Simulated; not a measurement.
# Computed properties of GeS₂ (P4_2/nmc)

All numbers come from an electronic-structure code. Non-magnetic throughout; all numbers are computed.

GeS₂ (P4_2/nmc) from a database of computed structures, relaxed with r2SCAN+rVV10. The symmetry is P4_2/nmc (No. 137, tetragonal); conventional cell a = 3.478 Å, c = 10.985 Å, 22.15 Å³ an atom. Around Ge lie 4 S at 2.24 Å; around S lie 2 Ge at 2.24 Å.

```cif
data_structure
_symmetry_space_group_name_H-M 'P 1'
_symmetry_Int_Tables_number 1
_cell_length_a 3.4780
_cell_length_b 3.4780
_cell_length_c 10.9847
_cell_angle_alpha 90.000
_cell_angle_beta 90.000
_cell_angle_gamma 90.000
_cell_volume 132.87
loop_
_atom_site_label
_atom_site_type_symbol
_atom_site_fract_x
_atom_site_fract_y
_atom_site_fract_z
_atom_site_occupancy
Ge1 Ge 0.00000 0.00000 0.50000 1
Ge2 Ge 0.50000 0.50000 0.00000 1
S1 S 0.00000 0.50000 0.87192 1
S2 S 0.00000 0.50000 0.37192 1
S3 S 0.50000 0.00000 0.62808 1
S4 S 0.50000 0.00000 0.12808 1
```

Relaxed lattice by functional, symmetry kept:
```
  functional  k mesh  a (Å)   c (Å)  volume (Å³/atom)
  PBE-D3(BJ)   6×6×2  3.488  10.831             21.96
r2SCAN+rVV10   6×6×2  3.478  10.985             22.15
      PBE-D4   6×6×2  3.488  10.789             21.88
```

On this one geometry the levels give:
```csv
level,k mesh,gap (eV),kind,edges,least direct gap (eV),rough cost
LDA,8×8×2,0.90,indirect,Γ–X (0.82) → Γ,1.12,11 core-seconds
PBE,8×8×2,1.13,indirect,Γ–X (0.80) → Γ,1.34,16 core-seconds
PBE+SOC,8×8×2,1.13,indirect,Γ–X (0.82) → Γ,1.32,100 core-seconds
r2SCAN,8×8×2,1.53,indirect,Γ–X (0.82) → Γ,1.75,25 core-seconds
HSE06,4×4×2,2.27,indirect,Γ–X (0.82) → Γ,2.45,2.9 core-minutes
DDH-PBE0,4×4×2,2.33,indirect,Γ–X (0.82) → Γ,2.52,5 core-minutes
PBE0,4×4×2,2.99,indirect,Γ–X (0.82) → Γ,3.17,2.8 core-minutes
Hartree-Fock,4×4×2,9.16,indirect,Γ–X (0.50) → Γ,9.23,4 core-minutes
```
PBE, PBE+SOC: smearing of 0.02 eV; the others have fixed occupations.
Wave cutoffs: 420 eV, 500 eV (r2SCAN).
Points off the special ones are mesh points or PBE's searched band edges, reused at the other levels.
Costs come from shared machines and give only the order; PBE's includes the band path. The runs had 4 threads of Arm Neoverse V1, on a shared host.

With HSE06 the valence top lies at Γ–X (0.82 of the way from Γ) and the conduction bottom at Γ, 2.27 eV higher; the smallest vertical gap, at Γ, is 2.45 eV. Spin-orbit coupling changes the PBE gap by 0.000 eV, to 1.13 eV.

r2SCAN covers 35 % of the step from PBE to HSE06, while HSE06 needs about 7 times r2SCAN's rough cost (on a coarser mesh). For gaps to 0.1 eV, spin-orbit coupling (up to 0.024 eV on PBE's least or direct gap) can be left out. All these functionals give a gap of the same kind, indirect.

r2SCAN (ground state on 6×6×2): ε∞: 5.99 along x and y, 4.94 along z. Born charges, averaged over directions: Ge +2.82, S -1.41 e. PBE (ground state on 6×6×2): The electronic dielectric tensor ε∞ is 6.49 along x and y, 5.29 along z. Born charges, averaged over directions: Ge +2.82, S -1.41 e.

Only the levels marked +SOC include spin-orbit coupling.
